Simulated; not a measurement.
# YbSn3: reading a single point

```xyz
8
Lattice="4.8216 0.0000 4.8216 0.0000 4.8216 0.0000 4.8216 0.0000 -4.8216" Properties=species:S:1:pos:R:3 pbc="T T T"
Yb    0.0000    0.0000    0.0000
Yb    4.8216    0.0000    0.0000
Sn    4.8216    2.4108   -2.4108
Sn    4.8216    2.4108    2.4108
Sn    2.4108    0.0000   -2.4108
Sn    2.4108    0.0000    2.4108
Sn    2.4108    2.4108    0.0000
Sn    7.2323    2.4108    0.0000
```

The numbers come from plane-wave PAW DFT: PBE, with U_eff = 3.13 eV on Yb f (all-electron-ortho-atomic projectors), collinear spin, 420 eV, 4×5×4 Γ-centred k points, cold occupations (width 0.0206 eV). Nothing was relaxed.

The state carries no moments; the state need not be the lowest.

(1) Give the Bader charges.

(2) Metal or insulator?

(3) Describe some of the short contacts.

(4) Are the atoms at rest?

Origin: a database entry at a rescaled volume.

Answers

(1) Bader charges in e: Yb +1.19, Sn -0.42 to -0.38. In the mean Yb gives up most and Sn takes most.

(2) It is a metal, with about 2.9 states/eV a cell as the mean within 0.25 eV of the Fermi level, mostly Sn p (60 %) and Yb d (19 %).

(3) Yb–Sn at 3.41 Å: least valence density 0.11 e/Å³ and ELF 0.11 there. Sn–Sn at 3.41 Å: least valence density 0.14 e/Å³ and ELF 0.34 there. These are pseudo-fields; inside the PAW spheres they differ from the all-electron ones.

(4) The forces vanish by the symmetry of the sites.

The run behind this (8 atoms in its input) needed 2.7 min on one thread of Intel Xeon Platinum 8375C (Ice Lake), with a peak memory of 2.1 GiB. Launch command: `dft run input.yaml --threads 1 --pin off --max-ram 2560MiB --backend cpu --events-out ev --progress --plain --runs-dir out`. The host was shared, so the time is rough. The program was a development build.
